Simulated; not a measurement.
Runs of the program on SiO2. The structure is tetragonal, space group P4_2/mnm (No. 136). The conventional cell has a = 4.233 Å, b = 4.233 Å, c = 2.693 Å, α = 90.00°, β = 90.00°, γ = 90.00°. Around Si (site symmetry mmm) lie 6 O at 1.78 to 1.84 Å. Around O (site symmetry m2m) lie 3 Si at 1.78 to 1.84 Å. The cell comes from a database or a generator and needn't be the stable form of this composition.

| task | level | potentials or basis | cell | k mesh | cutoff (eV) | smearing | level | run kind | gap on the mesh (eV) | pressure (GPa) | relaxed volume (Å³/atom) | largest force (eV/Å) |
| --- | --- | --- | --- | --- | --- | --- | --- | --- | --- | --- | --- | --- |
| relaxation of cell and atoms | PBEsol | JTH PAW | relaxed | 6 × 6 × 10 | 1380 | fermi-dirac 0.05 eV | - | - | 5.45 | 0.0 | 7.79 | - |
| band structure | PBE0 | built-in PAW | as given | 4 × 4 × 6 | 420 | fixed | pbe0 | scf | (a) | - | - | 0.16 |
| phonons | PBE | built-in PAW | as given | 6 × 6 × 8 | 420 | fixed | - | - | 5.03 | - | - | - |
| projected density of states | PBE | built-in PAW | as given | 6 × 6 × 10 | 420 | fermi-dirac 0.05 eV | - | - | 5.03 | -0.1 | - | 0.01 |
| relaxation of cell and atoms | PBEsol | built-in PAW | relaxed | 6 × 6 × 10 | 420 | fermi-dirac 0.05 eV | - | - | 5.35 | 0.0 | 7.85 | - |
| band structure | r2SCAN | built-in PAW | as given | 6 × 6 × 10 | 500 | fixed | r2scan | scf | 5.97 | -9.6 | - | 0.10 |
| projected density of states | BLYP | built-in PAW | as given | 6 × 6 × 10 | 420 | fermi-dirac 0.05 eV | - | - | 5.18 | (b) | - | 0.02 |
| relaxation of cell and atoms | PBE | SPMS NC | relaxed | 6 × 6 × 10 | 1034 | fermi-dirac 0.05 eV | - | - | 5.14 | 0.0 | 8.02 | - |

Alike in all rows: no spin polarisation.

Task: Fill in the values left out.

Result: (a) 7.87; (b) 5.0.

Caveats: the PAW data sets come from PBE, with cores solved anew for the run's functional, which leaves a small shift of forces and pressure (some runs); the plane-wave basis is chosen anew once the cell has moved, so the energies of steps on either side of that aren't comparable (some runs); the density of states is complete only up to the lowest level of the last band computed (some runs); the potentials were made for another functional, which shifts forces and pressure (some runs).

A k mesh can miss the band edges.

Not every run made on this cell is shown here.

Cost: 8 timed runs behind this took 3.5 to 93 s of wall time each (median 16 s), on 1 to 2 threads of various AMD EPYC, Arm Neoverse and Intel Xeon processors, plus one NVIDIA H100 GPU for one of the runs. For example: r2SCAN band structure (6 atoms), 3.5 s on 2 threads; PBE0 band structure (6 atoms), 17 s on one NVIDIA H100 GPU, with 2 threads; PBE cell relaxation (6 atoms), 44 s on 2 threads; PBE phonon run, 54 s on 2 threads; PBEsol cell relaxation (2 runs, 6 atoms), 15 to 93 s each on 1 to 2 threads. Launch command of the longest: `dft run input.yaml --threads 1 --pin off --max-ram 3584MiB --backend cpu --events-out ev --progress --plain --runs-dir out`. This isn't a like-for-like benchmark. The hosts were shared, and the program was a development build.
